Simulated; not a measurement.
The system is TiSi.

```
Ti Si
1.0
     1.81618   -2.11762    0.00000
     1.81618    2.11762    0.00000
     0.00000    0.00000    3.80393
Ti Si
1 1
Cartesian
  1.8162 0.0000 0.0000
  0.0000 0.0000 1.9020
```

The cell comes from a database or a generator and needn't be the stable form of this composition.

| Item | Value |
| --- | --- |
| Program | unnamed code |
| Task | single point |
| Functional | PBE |
| Potentials or basis | built-in PAW |
| Cutoff | 420 eV (not typed: the program's choice for these potentials) |
| k mesh | 10 × 10 × 7 |
| Occupations | fermi-dirac, width 0.05 eV |
| Spin | no spin polarisation |

On this cell: pressure 0.1 GPa; largest force under 0.003 eV/Å; band gap on the k mesh none (metal or under the smearing width).

The same run follows on a disturbed copy (atoms moved at random, drawn with an rms of 0.05 Å):

```xyz
2
Lattice="1.8162 -2.1176 0.0000 1.8162 2.1176 0.0000 0.0000 0.0000 3.8039" Properties=species:S:1:pos:R:3 pbc="T T T"
Ti    1.8313    0.0195   -0.0248
Si    0.0205   -0.0064    1.8620
```

What changes?

The energy (extrapolated to zero smearing) moves by +0.7 meV/atom; pressure 0.1 GPa; largest force 0.135 eV/Å; band gap on the k mesh none (metal or under the smearing width).

Forces in eV/Å, atoms in the order of the input:
```
Ti   0.033 -0.026 -0.128
Si  -0.033  0.026  0.128
```

Stress tensor (GPa, compression positive):
```
-0.29  0.00 -0.01
 0.00 -0.04  0.03
-0.01  0.03  0.59
```

Run times: of two timed runs behind this (PBE single point; inputs of 2 atoms), the shorter took 2.8 s of wall time and the longer 13 s, on 2 threads of Arm Neoverse N1. Launch command: `dft run input.yaml --threads 2 --pin off --max-ram 5120MiB --backend cpu --events-out ev --progress --plain --runs-dir out`. The hosts were shared, so the times are rough. The program was a development build.
